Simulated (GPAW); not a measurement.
Crystal: AlNi3.

```
CELL_PARAMETERS angstrom
0.00000 2.80189 2.80189
2.80189 0.00000 2.80189
2.80189 2.80189 0.00000
ATOMIC_POSITIONS crystal
Ni 0.75000 0.75000 0.75000
Ni 0.00000 0.00000 0.00000
Ni 0.25000 0.25000 0.25000
Al 0.50000 0.50000 0.50000
```

The cell comes from a database or a generator and needn't be the stable form of this composition.

- Program: GPAW 26.7.0
- Task: relaxation of cell and atoms
- Functional: PBEsol
- Dispersion: D3(BJ)
- Potentials or basis: PAW data sets generated in the run's folder for this functional
- Cutoff: 600 eV
- Basis: pw
- k mesh: 6 × 6 × 6
- Occupations: fermi-dirac, width 0.05 eV
- Spin: collinear spin, ferromagnetic start
- Starting moments: [1.0, 1.0, 1.0, 0.0] μB

At the start: pressure -4.8 GPa; volume 11.00 Å³/atom.

Task: Where does the relaxation end?

Result: Over 3 steps the energy falls by 3.8 meV/atom and the volume is 10.74 Å³/atom (-2.3 %); space group Fm-3m (No. 225, to 0.05 Å); moment 0.00 μB per cell.

Step by step:
```csv
step,energy change (eV),largest force (eV/Å),pressure (GPa),volume (Å³)
1,0.0000,0.0000,-4.78,43.99
2,-0.0043,0.0000,-4.08,43.84
3,-0.0153,0.0000,0.14,42.96
```

Final structure:
```
CELL_PARAMETERS angstrom
0.00000 2.77987 2.77987
2.77987 0.00000 2.77987
2.77987 2.77987 0.00000
ATOMIC_POSITIONS crystal
Ni 0.75000 0.75000 0.75000
Ni 0.00000 0.00000 0.00000
Ni 0.25000 0.25000 0.25000
Al 0.50000 0.50000 0.50000
```

Caveat: each step starts from the last one's moments, so a moment once lost doesn't come back; the stock nickel data set gives pressures a few GPa off other programs; the real-space grid changes only in steps as the cell moves; pairwise dispersion overbinds metals, which lowers pressure and volume.

The PBEsol+D3(BJ) cell relaxation behind this (4 atoms in its input) took 3.5 min of wall time on one thread of Arm Neoverse V1. The host was shared with other jobs, which can slow a run.
